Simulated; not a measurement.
**Density of states of ZrRh**

```cif
data_structure
_symmetry_space_group_name_H-M 'Pm-3m'
_symmetry_Int_Tables_number 221
_cell_length_a 3.2950
_cell_length_b 3.2950
_cell_length_c 3.2950
_cell_angle_alpha 90.000
_cell_angle_beta 90.000
_cell_angle_gamma 90.000
_cell_volume 35.77
loop_
_atom_site_label
_atom_site_type_symbol
_atom_site_symmetry_multiplicity
_atom_site_Wyckoff_symbol
_atom_site_fract_x
_atom_site_fract_y
_atom_site_fract_z
_atom_site_occupancy
Zr1 Zr 1 b 0.50000 0.50000 0.50000 1
Rh1 Rh 1 a 0.00000 0.00000 0.00000 1
```

The runs use the primitive cell with vectors (3.295, 0.000, 0.000), (0.000, 3.295, 0.000), (0.000, 0.000, 3.295) Å, to which the k mesh refers.

The geometry is COD entry 1523579, unchecked; take it as a test cell.

Spin polarisation is left out, and whether a magnetic state lies lower isn't shown here.

All numbers below come from an electronic-structure code, DFT, PBEsol, all-electron LAPW, scalar-relativistic.

Sampling and basis: a Γ-centred 11×11×11 k mesh, Fermi–Dirac smearing of 0.05 eV, basis error target 1 meV/atom, no spin polarisation.

Task: Where is the centre of the filled Rh 4d states between -14 eV and the top of the filled states?

Result: -2.88 eV from the Fermi level.

Task: Tabulate the density of states.

Result: States per eV and cell, averaged over 0.4 eV, from -7.0 to 2.0 eV, with energies (bin centres) from the Fermi level; empty bins are left out. The partial columns, the largest 4 alone, are projections on Löwdin-orthogonalised atomic shells (those that the program's projection atoms carry: the occupied ones and, for some elements, an empty d or f shell; other empty shells have no column), summed over atoms of an element. Weights on diffuse s and p shells depend on that basis and aren't pure angular character.
```
E (eV)  total  Rh 4d  Zr 4d  Rh 5s  Zr 5s
  -6.9   0.01   0.00   0.00   0.01   0.01
  -6.5   0.09   0.00   0.00   0.04   0.04
  -6.1   0.15   0.00   0.00   0.06   0.07
  -5.7   0.22   0.01   0.01   0.08   0.10
  -5.3   0.31   0.02   0.02   0.12   0.13
  -4.9   0.91   0.26   0.21   0.21   0.19
  -4.5   2.56   1.22   0.68   0.32   0.28
  -4.1   3.75   2.25   0.93   0.24   0.27
  -3.7   2.91   1.88   0.76   0.09   0.14
  -3.3   5.30   4.09   1.07   0.06   0.02
  -2.9   3.10   2.42   0.59   0.04   0.01
  -2.5   4.70   3.78   0.57   0.18   0.08
  -2.1   3.05   2.26   0.47   0.12   0.12
  -1.7   1.37   0.64   0.43   0.08   0.14
  -1.3   0.91   0.42   0.27   0.06   0.11
  -0.9   0.53   0.22   0.19   0.05   0.05
  -0.5   0.88   0.43   0.37   0.04   0.01
  -0.1   2.04   0.87   0.92   0.11   0.07
   0.3   2.54   0.79   1.40   0.08   0.14
   0.7   2.90   0.77   1.85   0.06   0.07
   1.1   2.66   0.55   1.81   0.08   0.03
   1.5   2.75   0.40   1.97   0.16   0.04
   1.9   1.57   0.17   1.29   0.04   0.03
```

The run behind this (2 atoms in its input) took 41 s on one thread of Arm Neoverse V1, with a peak memory of 0.38 GiB. The command was `dft run input.yaml --threads 1 --pin off --max-ram 3072MiB --backend cpu --events-out ev --progress --plain --runs-dir out`. The host was shared with other jobs. The program was a development build.
